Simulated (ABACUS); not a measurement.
Crystal: CeS.

```
Ce S
1.0
     0.00000    2.88900    2.88900
     2.88900    0.00000    2.88900
     2.88900    2.88900    0.00000
Ce S
1 1
Direct
  0.00000 0.00000 0.00000
  0.50000 0.50000 0.50000
```

| Item | Value |
| --- | --- |
| Program | ABACUS 3.10.1 |
| Task | single point |
| Functional | PBE |
| Potentials or basis | PseudoDojo NC SR 0.4.1 PBE standard, lanthanides 3+ (f in core) |
| Cutoff | 776 eV |
| Density cutoff | 3102 eV |
| Basis | plane waves |
| k mesh | 8 × 8 × 8 |
| Occupations | fermi-dirac, width 0.05 eV |
| Spin | collinear spin, ferromagnetic start |
| Starting moments | [1.0, 1.0] μB |

On this cell: largest force zero by symmetry; net moment 0.00 μB per cell; band gap on the k mesh none (metal or under the smearing width).

The same run follows on a disturbed copy (atoms moved at random, drawn with an rms of 0.05 Å):

```
CELL_PARAMETERS angstrom
0.00000 2.88900 2.88900
2.88900 0.00000 2.88900
2.88900 2.88900 0.00000
ATOMIC_POSITIONS crystal
Ce 0.01254 0.00777 0.98967
S 0.49449 0.50188 0.50322
```

Task: What does the disturbed cell give?

Result: The energy (extrapolated to zero smearing) moves by +9.9 meV/atom; largest force 0.535 eV/Å; net moment 0.00 μB per cell; band gap on the k mesh none (metal or under the smearing width).

Forces on the atoms (eV/Å):
```
Ce   0.158 -0.093 -0.503
S   -0.158  0.093  0.503
```

Caveats: the magnetic or orbital state may not be the lowest; all typed moments are zero, and the program then starts from 1 μB on every atom; spin-orbit coupling is left out, which moves the levels of the heavy elements; the 4f electrons are frozen in the core as for a trivalent ion, so they carry no moment and show no levels; there are fewer bands than atomic start orbitals, so a level may be missed at k points of high symmetry (some runs).

Run times: of two timed runs behind this (PBE single point; inputs of 2 atoms), the shorter took 10 s of wall time and the longer 90 s, on 4 MPI ranks of Intel Xeon Platinum 8488C (Sapphire Rapids). Launch command: `OMP_NUM_THREADS=1 mpirun -np 4 abacus > log`. The hosts were shared with other jobs.
